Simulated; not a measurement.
Crystal: SrNi2As2.

```xyz
5
Lattice="-2.0366 2.0366 5.4956 2.0366 -2.0366 5.4956 2.0366 2.0366 -5.4956" Properties=species:S:1:pos:R:3 pbc="T T T"
Sr    0.0000    0.0000    0.0000
As    0.0000    0.0000    3.8989
As    0.0000    0.0000    7.0923
Ni    2.0366    0.0000    2.7478
Ni    0.0000    2.0366    2.7478
```

The cell is a database's computed one.

| Property | Result |
| --- | --- |
| Program | unnamed code |
| Task | single point |
| Functional | PBEsol |
| Potentials or basis | built-in PAW |
| Cutoff | 420 eV (not typed: the program's choice for these potentials) |
| k mesh | 9 × 9 × 9 |
| Occupations | fermi-dirac, width 0.05 eV |
| Spin | collinear spin, ferromagnetic start |
| Starting moments | [0.0, 0.0, 0.0, 1.0, 1.0] μB |

On this cell: pressure -2.2 GPa; largest force 0.091 eV/Å; net moment 0.00 μB per cell; band gap on the k mesh none (metal or under the smearing width).

The same run follows on a disturbed copy (atoms moved at random, drawn with an rms of 0.05 Å):

```
CELL_PARAMETERS angstrom
-2.03663 2.03663 5.49560
2.03663 -2.03663 5.49560
2.03663 2.03663 -5.49560
ATOMIC_POSITIONS crystal
Sr 0.00248 0.00278 0.99928
As 0.36167 0.36726 0.02122
As 0.63639 0.63803 0.98920
Ni 0.24668 0.74022 0.48326
Ni 0.75043 0.24634 0.49755
```

**Question.** What changes?

**Answer.** The energy (extrapolated to zero smearing) moves by +10.1 meV/atom; pressure -2.2 GPa; largest force 0.922 eV/Å; net moment 0.00 μB per cell; band gap on the k mesh none (metal or under the smearing width).

Forces on the atoms (eV/Å):
```
Sr   0.035  0.005 -0.113
As  -0.846 -0.236  0.282
As   0.077  0.072  0.154
Ni   0.751 -0.052 -0.275
Ni  -0.017  0.210 -0.047
```

Stress tensor (GPa, compression positive):
```
-1.38 -0.04 -1.41
-0.04 -2.24 -0.45
-1.41 -0.45 -2.89
```

Caveats: the PAW data sets come from PBE, with cores solved anew for the run's functional, which leaves a small shift of forces and pressure; the starting moments weren't kept.

Time and hardware: of two timed runs behind this (PBEsol single point; inputs of 5 atoms), the shorter needed 38 s of wall time and the longer 6.2 min, on 2 threads of Arm Neoverse V1. Launch command: `dft run input.yaml --threads 2 --pin off --max-ram 5632MiB --backend cpu --events-out ev --progress --plain --runs-dir out`. The hosts were shared with other jobs. The program was a development build.
